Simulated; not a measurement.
The system is CaGe2.

```xyz
3
Lattice="1.9877 1.1476 5.2476 -1.9877 1.1476 5.2476 0.0000 -2.2952 5.2476" Properties=species:S:1:pos:R:3 pbc="T T T"
Ge    0.0000    0.0000    3.1718
Ge    0.0000    0.0000   12.5710
Ca    0.0000    0.0000    0.0000
```

The cell comes from a database or a generator and needn't be the stable form of this composition.

```yaml
Program: an electronic-structure code
Task: single point
Functional: PBE
Potentials_or_basis: built-in PAW
Cutoff: "420 eV (not typed: the program's choice for these potentials)"
k_mesh: 8 × 8 × 8
Occupations: fermi-dirac, width 0.05 eV
Spin: no spin polarisation
```

On this cell: pressure 1.3 GPa; largest force 0.174 eV/Å; band gap on the k mesh none (metal or under the smearing width).

The same run follows on a disturbed copy (atoms moved at random, drawn with an rms of 0.05 Å):

```
Ge Ca
1.0
     1.98769    1.14759    5.24761
    -1.98769    1.14759    5.24761
     0.00000   -2.29518    5.24761
Ge Ca
2 1
Direct
  0.19974 0.21388 0.18977
  0.79765 0.80482 0.80045
  0.00175 0.00168 0.99989
```

Question: What does the disturbed cell give?

Answer: The energy (extrapolated to zero smearing) moves by +7.1 meV/atom; pressure 1.6 GPa; largest force 0.583 eV/Å; band gap on the k mesh none (metal or under the smearing width).

Forces in eV/Å, atoms in the order of the input:
```
Ge   0.138 -0.293  0.485
Ge  -0.091  0.260 -0.483
Ca  -0.047  0.033 -0.002
```

Stress tensor (GPa, compression positive):
```
 2.00 -0.18  0.15
-0.18  1.09 -0.37
 0.15 -0.37  1.76
```

Of two timed runs behind this (PBE single point; inputs of 3 atoms), the shorter took 3.1 s of wall time and the longer 21 s, on 2 threads of Arm Neoverse V1. Launch command: `dft run input.yaml --threads 2 --pin off --max-ram 5120MiB --backend cpu --events-out ev --progress --plain --runs-dir out`. The hosts were shared, so the times are rough. The program was a development build.
